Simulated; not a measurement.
**Convergence test, ScCu**

The calculation used DFT PBE, scalar-relativistic, plane waves, PAW.

```cif
data_structure
_symmetry_space_group_name_H-M 'P 1'
_symmetry_Int_Tables_number 1
_cell_length_a 3.2930
_cell_length_b 3.2393
_cell_length_c 3.2428
_cell_angle_alpha 89.119
_cell_angle_beta 89.564
_cell_angle_gamma 88.783
_cell_volume 34.58
loop_
_atom_site_label
_atom_site_type_symbol
_atom_site_fract_x
_atom_site_fract_y
_atom_site_fract_z
_atom_site_occupancy
Sc1 Sc 0.46503 0.54021 0.47940 1
Cu1 Cu 0.01575 0.01269 0.99511 1
```

| Item | Value |
| --- | --- |
| plane-wave cutoff | 420 eV |
| occupation rule | Gaussian smearing, 0.1 eV |
| spin treatment | unpolarised |

The atoms are held and the k-point mesh is swept. Energies are extrapolated to zero smearing and count from the reference run, 10×10×10. The cell was strained and its atoms displaced at random, so that forces don't vanish. The meshes are Γ-centred. Pressure is positive in compression.

(1) One run gave ΔE = 83.5 meV/atom and P = 1.45 GPa. Which k-point mesh did it use, of 1×1×1, 2×2×2, 4×4×4, 6×6×6?

Results:

(1) 2×2×2. All runs:

```tsv
mesh	ΔE (meV/atom)	P (GPa)	largest change of a force component (eV/Å)	irreducible points
1×1×1	-1635	-12.31	0.771	1
2×2×2	83.5	1.45	0.363	8
4×4×4	30.2	1.20	0.022	36
6×6×6	5.68	1.24	0.005	112
10×10×10	0.00	1.18	0.000	504
```

1 further run of this set didn't finish or converge.

Run times: 5 timed runs behind this (PBE single point; inputs of 2 atoms) took 0.35 to 8.2 s of wall time each (median 0.79 s), on 2 threads (processor not recorded). The program was a development build.
